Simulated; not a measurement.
# Al₃Cu₂: a line through a two-coordinate scan

How does the energy of Al₃Cu₂ (P-3m1, No. 164; 5 atoms in the cell) vary with strain +e along z and -e/2 along x and y, at amplitude of mode 4 (117 cm⁻¹) = −0.149 Å?

Method: DFT PBE, scalar-relativistic, plane waves, PAW.

1 further run of the same task is left out (set aside as unsound or not needed).

## Step 1: Starting point

Symmetry: P-3m1, No. 164, trigonal system. The conventional cell has a = 4.143 Å, b = 4.143 Å, c = 5.040 Å, α = 90.00°, β = 90.00°, γ = 120.00°. Around Al (site symmetry -3m) lie 6 Cu at 2.52 Å. Al (site symmetry 3m) is surrounded by 5 Cu at 2.46 to 2.58 Å and 3 Al at 2.82 Å. Around Cu (site symmetry 3m) lie 8 Al at 2.46 to 2.58 Å.

As a file:

```cif
data_structure
_symmetry_space_group_name_H-M 'P 1'
_symmetry_Int_Tables_number 1
_cell_length_a 4.1427
_cell_length_b 4.1427
_cell_length_c 5.0400
_cell_angle_alpha 90.000
_cell_angle_beta 90.000
_cell_angle_gamma 120.000
_cell_volume 74.91
loop_
_atom_site_label
_atom_site_type_symbol
_atom_site_fract_x
_atom_site_fract_y
_atom_site_fract_z
_atom_site_occupancy
Al1 Al 0.00000 0.00000 0.00000 1
Al2 Al 0.33333 0.66667 0.35122 1
Al3 Al 0.66667 0.33333 0.64878 1
Cu1 Cu 0.33333 0.66667 0.84024 1
Cu2 Cu 0.66667 0.33333 0.15976 1
```

It goes back to an entry of the Materials Project, which need not be the stable form.

This cell was relaxed beforehand with the same method: volume 14.98 Å³/atom, gap on the mesh none (metal).

## Step 2: Plan of the line

The energy is mapped over a normal mode and a strain (zone-centre modes of the cell shown) (x along [1 0 0], y along [1 2 0], z along [0 0 1] of the conventional cell).

The axes are (1) amplitude of mode 4 (117 cm⁻¹), largest displacement in the unstrained cell: 7 values from −0.223 Å; (2) strain +e along z and -e/2 along x and y: 7 values from −7.00 %.

Nothing else is relaxed (the pattern is fixed in fractional coordinates). Energies count from the relaxed high-symmetry cell. Points are written as (first, second).

The modes come from a phonon run on the reference cell, made beforehand.

Displacement patterns for an amplitude of 1 (Å):

| atom | x1 | y1 | z1 |
| --- | --- | --- | --- |
| Al1 | 0.000 | 0.000 | 0.000 |
| Al2 | -0.638 | 0.000 | 0.000 |
| Al3 | 0.638 | 0.000 | 0.000 |
| Cu4 | 1.000 | 0.000 | 0.000 |
| Cu5 | -1.000 | 0.000 | 0.000 |

## Step 3: The run at (−0.149 Å, −7.00 %)

Contents of input.yaml:

```yaml
crystal:
  lattice:
    - [4.2876909808, 0.0, 0.0]
    - [-2.1438454904, 3.7132493129, 0.0]
    - [0.0, 0.0, 4.6872194843]
  atoms:
    - { symbol: Al, position: [0.0, 0.0, 0.0] }
    - { symbol: Al, position: [0.3562296427, 0.6666666667, 0.3512231722] }
    - { symbol: Al, position: [0.6437703573, 0.3333333333, 0.6487768278] }
    - { symbol: Cu, position: [0.2974388389, 0.6666666667, 0.8402404613] }
    - { symbol: Cu, position: [0.7025611611, 0.3333333333, 0.1597595387] }
basis:
  ecutwfc: 520.0
kpoints:
  mp_grid: { grid: [12, 12, 8] }
hamiltonian:
  xc: pbe
  pseudopotentials: { kind: paw, paw: { folder: soft_1 } }
scf:
  occupations: { method: gaussian, width: 0.15 }
output:
  forces: true
  stress: true
  eigenvalues: true
```

On the command line:

```bash
$ dft run input.yaml --threads 4 --pin off --max-ram 8192MiB --backend cpu --events-out ev --progress --plain --runs-dir out
```

Output (excerpt; [...] marks lines left out):

```text
Warning: RAYON_NUM_THREADS=4 ignored (pool sized by the plan → 4); use --threads N
[...]
Pseudopotentials: kind: paw
Pseudopotential: Al, paw, valence charge 3, recommended cutoff 420 eV (normal), <dir>
Pseudopotential: Cu, paw, valence charge 19, recommended cutoff 420 eV (normal), <dir>
Functional definition: PBE
[...]
Crystal: 5 atoms, lattice volume = 74.626 Å³
Basis set: ecut = 520 eV, 2003 PW (Γ), exchange–correlation on 64×64×72 points (8 copies of the dense FFT grid, shifted against one another)
Bands: 29, of which v1, the nominal top of the filled ones, is band 24 counted from 1 (23 counted from 0)
Symmetry: 2 space group operations
Space group: P-1 (ITA 2), of the structure as read, at distance tolerance 4.2e-5 Å
k-points: 580 of 1152
[...]
SCF iter   1: F=—  HF=-14869.147600 eV  |F-HF|=—  |Δ(HF+E_count)|=         —  Δρ=3.20e-1  dr2=5.33e1  ethr=3.10e-3  ⟨swp⟩=6.3  Hψ=73569  notcnv=0
[...]
SCF iter   9: F=-14863.337193 eV  HF=-14863.337193 eV  |F-HF|=1.64e-8  |Δ(HF+E_count)|=   2.44e-7  Δρ=7.98e-6  dr2=9.65e-8  ethr=2.13e-10  ⟨swp⟩=8.1  Hψ=87473  notcnv=0
[...]
SCF converged after 9 iterations
Free energy (F): -14863.337193 eV
[...]
E sigma→0 (E₀):  -14863.327816 eV
Entropy (-TS):   -0.018754 eV (-3.751 meV/atom)
Fermi energy:    10.715628 eV
[...]
--- Forces (eV/Å), atoms counted from 1 ---
  atom   1  Al     0.00000000     0.00000000     0.00000000
  atom   2  Al     0.03966947     0.08344776    -0.19887235
  atom   3  Al    -0.03966947    -0.08344776     0.19887235
  atom   4  Cu     0.15868063    -0.00156207     0.38266158
  atom   5  Cu    -0.15868063     0.00156207    -0.38266158
[...]
--- Stress (GPa, compression-positive) ---
       -1.706998      -1.595447       0.756916
       -1.595447      -4.018239      -0.191561
        0.756918      -0.191560      15.903112
  P = ⅓ Tr σ = 3.3926 GPa (33.926 kbar)
--- Band table (eV; the first three rows and the last of 580) ---
[...]
```

Wall time 53 s (4 threads of Arm Neoverse N1, shared host); peak memory 1.3 GiB.

That is 368 meV from the zero.

## Step 4: Point (−0.149 Å, −4.67 %)

Changes to input.yaml since step 3:

```diff
@@ -2,5 +2,5 @@
   lattice:
-    - [4.2876909808, 0.0, 0.0]
-    - [-2.1438454904, 3.7132493129, 0.0]
-    - [0.0, 0.0, 4.6872194843]
+    - [4.2394285654, 0.0, 0.0]
+    - [-2.1197142827, 3.6714528352, 0.0]
+    - [0.0, 0.0, 4.8046519725]
   atoms:
```

On the command line:

```bash
$ dft run input.yaml --threads 4 --pin off --max-ram 8192MiB --backend cpu --events-out ev --progress --plain --runs-dir out
```

Output (excerpt; [...] marks lines left out):

```text
[...]
SCF converged after 9 iterations
Free energy (F): -14863.510395 eV
[...]
E sigma→0 (E₀):  -14863.502104 eV
Entropy (-TS):   -0.016582 eV (-3.316 meV/atom)
Fermi energy:    10.698337 eV
[...]
--- Forces (eV/Å), atoms counted from 1 ---
  atom   1  Al     0.00000000     0.00000000     0.00000000
  atom   2  Al    -0.03851415     0.08281610    -0.13100005
  atom   3  Al     0.03851415    -0.08281610     0.13100005
  atom   4  Cu     0.29749106    -0.00814219     0.17897244
  atom   5  Cu    -0.29749106     0.00814219    -0.17897244
[...]
--- Stress (GPa, compression-positive) ---
       -0.803711      -1.785116       0.763212
       -1.785116      -2.979359      -0.141413
        0.763215      -0.141411       9.749460
  P = ⅓ Tr σ = 1.9888 GPa (19.888 kbar)
--- Band table (eV; the first three rows and the last of 580) ---
[...]
```

It took 53 s on 4 threads of Arm Neoverse N1, shared host; peak memory 1.3 GiB.

Energy on the map's scale: 195 meV.

## Step 5: Variant: preconditioner ldos, ecutwfc left out

Changes to input.yaml since step 4:

```diff
@@ -11,4 +11,2 @@
     - { symbol: Cu, position: [0.7025611611, 0.3333333333, 0.1597595387] }
-basis:
-  ecutwfc: 520.0
 kpoints:
@@ -20,5 +18,6 @@
   occupations: { method: gaussian, width: 0.15 }
+  mixing: { preconditioner: ldos }
 output:
   forces: true
+  eigenvalues: true
   stress: true
-  eigenvalues: true
```

On the command line:

```bash
$ dft run input.yaml --threads 4 --pin off --max-ram 8192MiB --backend cpu --events-out ev --progress --plain --runs-dir out
```

Output (excerpt; [...] marks lines left out):

```text
Warning: RAYON_NUM_THREADS=4 ignored (pool sized by the plan → 4); use --threads N
[...]
[... 4 set-up lines as earlier in the session ...]
[...]
Crystal: 5 atoms, lattice volume = 74.784 Å³
Basis set: ecut = 420 eV, 1487 PW (Γ), exchange–correlation on 60×60×72 points (8 copies of the dense FFT grid, shifted against one another)
Bands: 29, of which v1, the nominal top of the filled ones, is band 24 counted from 1 (23 counted from 0)
[... 2 set-up lines as earlier in the session ...]
k-points: 580 of 1152
[...]
SCF iter   1: F=—  HF=-14869.351648 eV  |F-HF|=—  |Δ(HF+E_count)|=         —  Δρ=3.22e-1  dr2=5.40e1  ethr=3.10e-3  ⟨swp⟩=6.1  Hψ=72158  notcnv=0
[...]
SCF iter  10: F=-14863.506259 eV  HF=-14863.506259 eV  |F-HF|=1.22e-8  |Δ(HF+E_count)|=   1.95e-8  Δρ=5.89e-6  dr2=1.63e-8  ethr=2.13e-10  ⟨swp⟩=4.1  Hψ=55180  notcnv=0
[...]
SCF converged after 10 iterations
Free energy (F): -14863.506259 eV
[...]
E sigma→0 (E₀):  -14863.497967 eV
Entropy (-TS):   -0.016582 eV (-3.316 meV/atom)
Fermi energy:    10.699691 eV
[...]
--- Forces (eV/Å), atoms counted from 1 ---
  atom   1  Al     0.00000000     0.00000000     0.00000000
  atom   2  Al    -0.03855270     0.08280857    -0.13110788
  atom   3  Al     0.03855270    -0.08280857     0.13110788
  atom   4  Cu     0.29737104    -0.00828606     0.17875119
  atom   5  Cu    -0.29737104     0.00828606    -0.17875119
[...]
--- Stress (GPa, compression-positive) ---
       -0.808110      -1.784787       0.765093
       -1.784787      -2.983435      -0.140647
        0.765093      -0.140647       9.744149
  P = ⅓ Tr σ = 1.9842 GPa (19.842 kbar)
--- Band table (eV; the first three rows and the last of 580) ---
[...]
```

Wall time 46 s (4 threads of Arm Neoverse N1, shared host); peak memory 1 GiB.

| run | ending | energy change | pressure (GPa) | gap (eV) | force (eV/Å) | cycles | time |
| --- | --- | --- | --- | --- | --- | --- | --- |
| step 4 | converged | 0 | 2.0 | 0.00 | 0.35 | 9 | 53 s |
| variant | converged | +0.8 meV/atom | 2.0 | 0.00 | 0.35 | 10 | 46 s |

Changing the mixing and cutoff moves the energy by +0.8 meV/atom.

## Step 6: Point (−0.149 Å, −2.33 %)

Changes to input.yaml since step 4:

```diff
@@ -2,5 +2,5 @@
   lattice:
-    - [4.2394285654, 0.0, 0.0]
-    - [-2.1197142827, 3.6714528352, 0.0]
-    - [0.0, 0.0, 4.8046519725]
+    - [4.1909590152, 0.0, 0.0]
+    - [-2.0954795076, 3.6294769734, 0.0]
+    - [0.0, 0.0, 4.9225884627]
   atoms:
```

On the command line:

```bash
$ dft run input.yaml --threads 4 --pin off --max-ram 8192MiB --backend cpu --events-out ev --progress --plain --runs-dir out
```

Output (excerpt; [...] marks lines left out):

```text
Warning: RAYON_NUM_THREADS=4 ignored (pool sized by the plan → 4); use --threads N
[...]
[... 4 set-up lines as earlier in the session ...]
[...]
Crystal: 5 atoms, lattice volume = 74.877 Å³
Basis set: ecut = 520 eV, 2005 PW (Γ), exchange–correlation on 64×64×80 points (8 copies of the dense FFT grid, shifted against one another)
Bands: 29, of which v1, the nominal top of the filled ones, is band 24 counted from 1 (23 counted from 0)
[... 2 set-up lines as earlier in the session ...]
k-points: 580 of 1152
[...]
SCF iter   1: F=—  HF=-14869.467701 eV  |F-HF|=—  |Δ(HF+E_count)|=         —  Δρ=3.22e-1  dr2=5.44e1  ethr=3.10e-3  ⟨swp⟩=6.3  Hψ=72903  notcnv=0
[...]
SCF iter   9: F=-14863.601581 eV  HF=-14863.601581 eV  |F-HF|=2.31e-10  |Δ(HF+E_count)|=   1.76e-7  Δρ=8.53e-6  dr2=9.93e-8  ethr=2.13e-10  ⟨swp⟩=8.0  Hψ=87186  notcnv=0
[...]
SCF converged after 9 iterations
Free energy (F): -14863.601581 eV
[...]
E sigma→0 (E₀):  -14863.593674 eV
Entropy (-TS):   -0.015814 eV (-3.163 meV/atom)
Fermi energy:    10.699122 eV
[...]
--- Forces (eV/Å), atoms counted from 1 ---
  atom   1  Al     0.00000000     0.00000000     0.00000000
  atom   2  Al    -0.09538725     0.08170236    -0.08639576
  atom   3  Al     0.09538725    -0.08170236     0.08639576
  atom   4  Cu     0.41613158    -0.01560636     0.01140972
  atom   5  Cu    -0.41613158     0.01560636    -0.01140972
[...]
--- Stress (GPa, compression-positive) ---
        0.627835      -1.949268       0.621294
       -1.949268      -1.395538      -0.109590
        0.621296      -0.109588       4.263321
  P = ⅓ Tr σ = 1.1652 GPa (11.652 kbar)
--- Band table (eV; the first three rows and the last of 580) ---
[...]
```

It took 57 s on 4 threads of Arm Neoverse N1, shared host; peak memory 1.3 GiB.

Energy on the map's scale: 103 meV.

## Step 7: Grid point (−0.149 Å, 0.00 %)

Changes to input.yaml since step 6:

```diff
@@ -2,5 +2,5 @@
   lattice:
-    - [4.1909590152, 0.0, 0.0]
-    - [-2.0954795076, 3.6294769734, 0.0]
-    - [0.0, 0.0, 4.9225884627]
+    - [4.1426965998, 0.0, 0.0]
+    - [-2.0713482999, 3.5876804956, 0.0]
+    - [0.0, 0.0, 5.0400209509]
   atoms:
```

On the command line:

```bash
$ dft run input.yaml --threads 4 --pin off --max-ram 8192MiB --backend cpu --events-out ev --progress --plain --runs-dir out
```

Output (excerpt; [...] marks lines left out):

```text
[...]
SCF converged after 11 iterations
Free energy (F): -14863.618238 eV
[...]
E sigma→0 (E₀):  -14863.609792 eV
Entropy (-TS):   -0.016893 eV (-3.379 meV/atom)
Fermi energy:    10.698268 eV
[...]
--- Forces (eV/Å), atoms counted from 1 ---
  atom   1  Al     0.00000000     0.00000000     0.00000000
  atom   2  Al    -0.14022732     0.08125325    -0.05748071
  atom   3  Al     0.14022732    -0.08125325     0.05748071
  atom   4  Cu     0.51482063    -0.02115195    -0.12263768
  atom   5  Cu    -0.51482063     0.02115195     0.12263768
[...]
--- Stress (GPa, compression-positive) ---
        2.226657      -2.121172       0.387278
       -2.121172       0.490790      -0.062028
        0.387278      -0.062028      -0.098034
  P = ⅓ Tr σ = 0.8731 GPa (8.731 kbar)
--- Band table (eV; the first three rows and the last of 580) ---
[...]
```

Run time: 62 s. Hardware: 4 threads of Arm Neoverse N1, shared host; peak memory 1.3 GiB.

On the map this point reads 87 meV.

## Step 8: Point (−0.149 Å, 2.33 %)

Changes to input.yaml since step 7:

```diff
@@ -2,5 +2,5 @@
   lattice:
-    - [4.1426965998, 0.0, 0.0]
-    - [-2.0713482999, 3.5876804956, 0.0]
-    - [0.0, 0.0, 5.0400209509]
+    - [4.0944341844, 0.0, 0.0]
+    - [-2.0472170922, 3.5458840178, 0.0]
+    - [0.0, 0.0, 5.1574534391]
   atoms:
```

On the command line:

```bash
$ dft run input.yaml --threads 4 --pin off --max-ram 8192MiB --backend cpu --events-out ev --progress --plain --runs-dir out
```

Output (excerpt; [...] marks lines left out):

```text
Warning: RAYON_NUM_THREADS=4 ignored (pool sized by the plan → 4); use --threads N
[...]
[... 4 set-up lines as earlier in the session ...]
[...]
Crystal: 5 atoms, lattice volume = 74.878 Å³
Basis set: ecut = 520 eV, 2029 PW (Γ), exchange–correlation on 64×64×80 points (8 copies of the dense FFT grid, shifted against one another)
Bands: 29, of which v1, the nominal top of the filled ones, is band 24 counted from 1 (23 counted from 0)
[... 2 set-up lines as earlier in the session ...]
k-points: 580 of 1152
[...]
SCF iter   1: F=—  HF=-14869.437328 eV  |F-HF|=—  |Δ(HF+E_count)|=         —  Δρ=3.24e-1  dr2=5.50e1  ethr=3.10e-3  ⟨swp⟩=6.2  Hψ=72910  notcnv=0
[...]
SCF iter  11: F=-14863.574408 eV  HF=-14863.574408 eV  |F-HF|=3.53e-10  |Δ(HF+E_count)|=   1.05e-8  Δρ=1.26e-6  dr2=9.04e-10  ethr=1.41e-11  ⟨swp⟩=3.0  Hψ=46775  notcnv=0
[...]
SCF converged after 11 iterations
Free energy (F): -14863.574408 eV
[...]
E sigma→0 (E₀):  -14863.565859 eV
Entropy (-TS):   -0.017097 eV (-3.419 meV/atom)
Fermi energy:    10.673669 eV
[...]
--- Forces (eV/Å), atoms counted from 1 ---
  atom   1  Al     0.00000000     0.00000000     0.00000000
  atom   2  Al    -0.16291535     0.07884755    -0.03732327
  atom   3  Al     0.16291535    -0.07884755     0.03732327
  atom   4  Cu     0.60286180    -0.02784921    -0.22603082
  atom   5  Cu    -0.60286180     0.02784921     0.22603082
[...]
--- Stress (GPa, compression-positive) ---
        3.963463      -2.389577       0.053433
       -2.389577       2.618862       0.016673
        0.053433       0.016673      -3.179881
  P = ⅓ Tr σ = 1.1341 GPa (11.341 kbar)
--- Band table (eV; the first three rows and the last of 580) ---
[...]
```

Run time: 61 s. Hardware: 4 threads of Arm Neoverse N1, shared host; peak memory 1.3 GiB.

Energy on the map's scale: 131 meV.

## Step 9: Grid point (−0.149 Å, 4.67 %)

Changes to input.yaml since step 8:

```diff
@@ -2,5 +2,5 @@
   lattice:
-    - [4.0944341844, 0.0, 0.0]
-    - [-2.0472170922, 3.5458840178, 0.0]
-    - [0.0, 0.0, 5.1574534391]
+    - [4.0459646342, 0.0, 0.0]
+    - [-2.0229823171, 3.503908156, 0.0]
+    - [0.0, 0.0, 5.2753899293]
   atoms:
```

On the command line:

```bash
$ dft run input.yaml --threads 4 --pin off --max-ram 8192MiB --backend cpu --events-out ev --progress --plain --runs-dir out
```

Output (excerpt; [...] marks lines left out):

```text
[...]
SCF converged after 11 iterations
Free energy (F): -14863.481598 eV
[...]
E sigma→0 (E₀):  -14863.473194 eV
Entropy (-TS):   -0.016806 eV (-3.361 meV/atom)
Fermi energy:    10.636821 eV
[...]
--- Forces (eV/Å), atoms counted from 1 ---
  atom   1  Al     0.00000000     0.00000000     0.00000000
  atom   2  Al    -0.17471635     0.07596846    -0.02799540
  atom   3  Al     0.17471635    -0.07596846     0.02799540
  atom   4  Cu     0.66901715    -0.03574952    -0.30808125
  atom   5  Cu    -0.66901715     0.03574952     0.30808125
[...]
--- Stress (GPa, compression-positive) ---
        5.858657      -2.567661      -0.142143
       -2.567661       4.742881       0.099454
       -0.142143       0.099454      -5.174409
  P = ⅓ Tr σ = 1.8090 GPa (18.090 kbar)
--- Band table (eV; the first three rows and the last of 580) ---
[...]
```

It took 61 s on 4 threads of Arm Neoverse N1, shared host; peak memory 1.3 GiB.

On the map this point reads 223 meV.

## Step 10: Point (−0.149 Å, 7.00 %)

Changes to input.yaml since step 9:

```diff
@@ -2,5 +2,5 @@
   lattice:
-    - [4.0459646342, 0.0, 0.0]
-    - [-2.0229823171, 3.503908156, 0.0]
-    - [0.0, 0.0, 5.2753899293]
+    - [3.9977022188, 0.0, 0.0]
+    - [-1.9988511094, 3.4621116783, 0.0]
+    - [0.0, 0.0, 5.3928224175]
   atoms:
```

On the command line:

```bash
$ dft run input.yaml --threads 4 --pin off --max-ram 8192MiB --backend cpu --events-out ev --progress --plain --runs-dir out
```

Output (excerpt; [...] marks lines left out):

```text
Warning: RAYON_NUM_THREADS=4 ignored (pool sized by the plan → 4); use --threads N
[...]
[... 4 set-up lines as earlier in the session ...]
[...]
Crystal: 5 atoms, lattice volume = 74.639 Å³
Basis set: ecut = 520 eV, 2043 PW (Γ), exchange–correlation on 60×60×90 points (8 copies of the dense FFT grid, shifted against one another)
Bands: 29, of which v1, the nominal top of the filled ones, is band 24 counted from 1 (23 counted from 0)
[... 2 set-up lines as earlier in the session ...]
k-points: 580 of 1152
[...]
SCF iter   1: F=—  HF=-14869.164537 eV  |F-HF|=—  |Δ(HF+E_count)|=         —  Δρ=3.25e-1  dr2=5.51e1  ethr=3.10e-3  ⟨swp⟩=6.3  Hψ=73349  notcnv=0
[...]
SCF iter  11: F=-14863.349025 eV  HF=-14863.349025 eV  |F-HF|=1.69e-10  |Δ(HF+E_count)|=   1.05e-8  Δρ=1.17e-6  dr2=8.02e-10  ethr=1.22e-11  ⟨swp⟩=3.0  Hψ=46604  notcnv=0
[...]
SCF converged after 11 iterations
Free energy (F): -14863.349025 eV
[...]
E sigma→0 (E₀):  -14863.340070 eV
Entropy (-TS):   -0.017911 eV (-3.582 meV/atom)
Fermi energy:    10.613695 eV
[...]
--- Forces (eV/Å), atoms counted from 1 ---
  atom   1  Al     0.00000000     0.00000000     0.00000000
  atom   2  Al    -0.17712827     0.07269703    -0.02862991
  atom   3  Al     0.17712827    -0.07269703     0.02862991
  atom   4  Cu     0.72452144    -0.04461270    -0.37452761
  atom   5  Cu    -0.72452144     0.04461270     0.37452761
[...]
--- Stress (GPa, compression-positive) ---
        8.052888      -2.840256      -0.354633
       -2.840255       7.010293       0.185952
       -0.354633       0.185952      -6.646439
  P = ⅓ Tr σ = 2.8056 GPa (28.056 kbar)
--- Band table (eV; the first three rows and the last of 580) ---
[...]
```

Run time: 65 s. Hardware: 4 threads of Arm Neoverse N1, shared host; peak memory 1.3 GiB.

That is 356 meV from the zero.

## Step 11: The line in numbers

| strain +e along z and -e/2 along x and y (%) | step | energy (meV) | slope (meV per %) | pressure (GPa) | largest force on an atom (eV/Å) |
| --- | --- | --- | --- | --- | --- |
| −7.00 | 3 | 368 | −93 | 3.39 | 0.41 |
| −4.67 | 4 | 195 | −56 | 1.99 | 0.35 |
| −2.33 | 6 | 103 | −22 | 1.17 | 0.42 |
| 0.00 | 7 | 87 | 7 | 0.87 | 0.53 |
| 2.33 | 8 | 131 | 30 | 1.13 | 0.64 |
| 4.67 | 9 | 223 | 48 | 1.81 | 0.74 |
| 7.00 | 10 | 356 | 65 | 2.81 | 0.82 |

Energies count from the relaxed high-symmetry cell. Slopes come from the forces (and the stress, where the cell changes), not from differences of energies.

| run | outcome |
| --- | --- |
| step 5, run with preconditioner ldos, ecutwfc left out (against step 4) | +0.8 meV/atom |

What this shows: Along the line the energy is lowest at 0.00 %, 87 meV from the zero. A fit to energies and slopes at the lowest point and its two neighbours puts the minimum at −0.594 %, with a curvature of about 12 meV per %². The highest point computed, at −7.00 %, lies 281 meV above the lowest. This is one cut through a surface in two coordinates; the map's lowest point lies off it.
